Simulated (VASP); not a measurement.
YSb, 2 atoms in the cell. The structure is cubic, space group Fm-3m (No. 225). Conventional cell: a = 6.190 Å, b = 6.190 Å, c = 6.190 Å, α = 90.00°, β = 90.00°, γ = 90.00°. Around Sb (site symmetry m-3m) lie 6 Y at 3.10 Å. Around Y (site symmetry m-3m) lie 6 Sb at 3.10 Å. 

- Program: VASP 6.6.1
- Task: single point
- Functional: PBEsol
- Potentials or basis: VASP PAW PBE potentials, release 64 (Sb, Y_sv)
- Cutoff: 520 eV
- k mesh: 6 × 6 × 6
- Occupations: fermi-dirac, width 0.05 eV
- Spin: non-collinear spin, zero start, spin-orbit coupling
- Starting moments: [[0.0, 0.0, 0.0], [0.0, 0.0, 0.0]] μB
- Dipole correction: no
- Further INCAR settings: ALGO = Fast; EDIFF = 1e-07; NBANDS = 28

Potentials or basis: VASP PAW PBE potentials, release 64 (Sb, Y_sv).

Launch:

```console
$ cat potpaw_PBE.64/Sb/POTCAR potpaw_PBE.64/Y_sv/POTCAR > POTCAR
$ mpirun -np 1 vasp_ncl > vasp.out
```

Hardware: 1 thread of Intel(R) Xeon(R) 6975P-C (Granite Rapids) (shared host).

**Question.** Estimate the wall time of this run.

**Answer.** It took 3 min on 1 thread of Intel(R) Xeon(R) 6975P-C (Granite Rapids), on a shared host, peak memory 0.41 GiB. Counts: scf iterations 29, k points 16.
